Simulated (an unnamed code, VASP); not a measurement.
Two plane-wave programs on CaS

INCAR

```
SYSTEM = CaS
PREC = Accurate
ENCUT = 520
EDIFF = 1E-6
ISMEAR = 0
SIGMA = 0.05
LREAL = .False.
LASPH = .True.
NELM = 60
ALGO = Fast
ISIF = 2
LWAVE = .False.
LCHARG = .False.
GGA = PS
NBANDS = 15
```

Contents of KPOINTS:

```
Automatic mesh
0
Gamma
  8 8 8
  0 0 0
```

The input POSCAR:

```
CaS
1.0
    0.0000000000      2.8430000000      2.8430000000
    3.0135800000      0.0000000000      2.8430000000
    3.0135800000      2.8430000000      0.0000000000
Ca S
1 1
Direct
    0.0000000000      0.0000000000      0.0000000000
    0.5000000000      0.5000000000      0.5000000000
```

Input for the unnamed code:

```yaml
crystal:
  lattice:
    - [0.0, 2.843, 2.843]
    - [3.01358, 0.0, 2.843]
    - [3.01358, 2.843, 0.0]
  atoms:
    - { symbol: Ca, position: [0.0, 0.0, 0.0] }
    - { symbol: S, position: [0.5, 0.5, 0.5] }
basis:
  ecutwfc: 420
kpoints:
  mp_grid: { grid: [8, 8, 8] }
hamiltonian:
  xc: pbesol
scf:
  occupations: { method: gaussian, width: 0.05 }
output:
  forces: true
  stress: true
  eigenvalues: true
```

Change from the starting cell: strain +0.0600 x Voigt [1, 0, 0, 0, 0, 0], atoms carried along.

Alike in both runs: task single point; functional PBEsol; k mesh 8 × 8 × 8; occupations gaussian, width 0.05 eV; no spin polarisation.

|  | VASP | unnamed code |
| --- | --- | --- |
| version | VASP 6.6.1 | unnamed code |
| potentials or method | VASP PAW PBE potentials, release 64 (Ca_sv, S) | scalar-relativistic, plane waves, PAW |
| plane-wave cutoff (eV) | 520 | 420 |
| valence electrons in the cell | 16 | 16 |

VASP gave:

| Quantity | Value |
| --- | --- |
| gap on the k mesh at the Fermi level (eV) | 2.34 |
| least direct gap on the mesh (eV) | 3.03 |
| pressure (GPa) | -3.9 |
| largest component of the traceless stress (GPa) | 2.57 |

Problem. What did the unnamed code give for the same quantities?

Solution. gap on the k mesh at the Fermi level (eV): 2.35; least direct gap on the mesh (eV): 3.04; pressure (GPa): -4.1; largest component of the traceless stress (GPa): 2.50.

Caveats: the PAW data sets were made with another functional, which shifts forces and pressure a little (VASP). A k mesh can miss the band edges.

Cost of the runs:

- unnamed code: 3.7 s of wall time on 1 thread of an Arm Neoverse N1, started by `dft run input.yaml --threads 1 --pin off --max-ram 1228MiB --backend cpu --events-out ev --progress --plain --runs-dir out`.

Each run was timed once on a host shared with other jobs, which can slow it. A time includes anything else that the run computed. The unnamed code was a development build.
